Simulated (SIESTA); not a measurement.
Si:

```xyz
4
Lattice="3.8313 0.0000 0.0000 -1.9157 3.3180 0.0000 0.0000 0.0000 6.3326" Properties=species:S:1:pos:R:3 pbc="T T T"
Si    1.9157    1.1060    5.9336
Si    0.0000    2.2120    2.7673
Si    1.9157    1.1060    3.5653
Si    0.0000    2.2120    0.3990
```

This isn't the form of Si at room conditions, which is diamond.

Base run:

| Quantity | Value |
| --- | --- |
| Program | SIESTA 5.4.2 |
| Functional | PBE |
| Potentials or basis | PseudoDojo 0.4 standard (PBE files) |
| Basis | TZP (energy shift 0.003 Ry) |
| Grid cutoff | 500 Ry |
| Energy shift | 0.003 Ry |
| k mesh | 8 × 8 × 4 |
| Occupations | fermi-dirac, width 0.05 eV |
| Spin | no spin polarisation |

Its results: band gap on the k mesh 0.45 eV, indirect (least direct gap 1.04 eV); pressure 2.4 GPa.

**Question.** The run is repeated on the same cell with these changes: basis from TZP (energy shift 0.003 Ry) to SZP (energy shift 0.003 Ry). What comes out?

**Answer.** Band gap on the k mesh 0.66 eV, indirect (least direct gap 1.15 eV); pressure 7.0 GPa.

Caveats: the basis of atomic orbitals isn't converged, which shifts pressures, moduli and gaps.

A k mesh can miss the band edges.

Of two timed runs behind this (PBE single point; inputs of 4 atoms), the shorter took 29 s of wall time and the longer 57 s, on one thread of Arm Neoverse V2. Launch command: `siesta < Si.fdf > Si.out 2>&1`. The hosts were shared with other jobs.
